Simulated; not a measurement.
Runs of the program on SiTe2. It takes space group P-3m1 (No. 164, trigonal). The conventional cell has a = 3.800 Å, b = 3.800 Å, c = 7.079 Å, α = 90.00°, β = 90.00°, γ = 120.00°. Around Te (site symmetry 3m) lie 3 Si at 2.72 Å. Si (site symmetry -3m) is surrounded by 6 Te at 2.72 Å. The cell comes from a database or a generator and needn't be the stable form of this composition.

```tsv
share of exact exchange	gap on the mesh (eV)	pressure (GPa)	largest force (eV/Å)
0.2	none	(a)	0.18
0.05	none	0.7	-
0.1	none	(b)	0.06
0.15	none	0.0	0.12
```

Alike in all rows: task single point; level HSE06 form with a typed share of exact exchange; potentials or basis built-in PAW; no spin polarisation; cell as given; k mesh 4 × 4 × 2; cutoff (eV) 420; smearing fermi-dirac 0.05 eV; the mesh is coarse, so values aren't converged.

Problem. Estimate the missing entries.

Solution. (a) -0.3; (b) 0.4.

Caveats: all runs use coarse meshes; the PAW data sets come from PBE, with cores solved anew for the run's functional, which leaves a small shift of forces and pressure; the thresholds are loose for stress.

A k mesh can miss the band edges, and the runs leave out spin-orbit coupling on Te.

A gap of «none» marks a metal or a gap under the smearing width.

Time and hardware: 4 timed runs behind this (inputs of 3 atoms) took 22 to 25 s of wall time each, on 2 threads of Intel Xeon at 2.7 GHz. Launch command: `dft run input.yaml --threads 2 --pin off --max-ram 5632MiB --backend cpu --events-out ev --progress --plain --runs-dir out`. The hosts were shared, and the program was a development build.
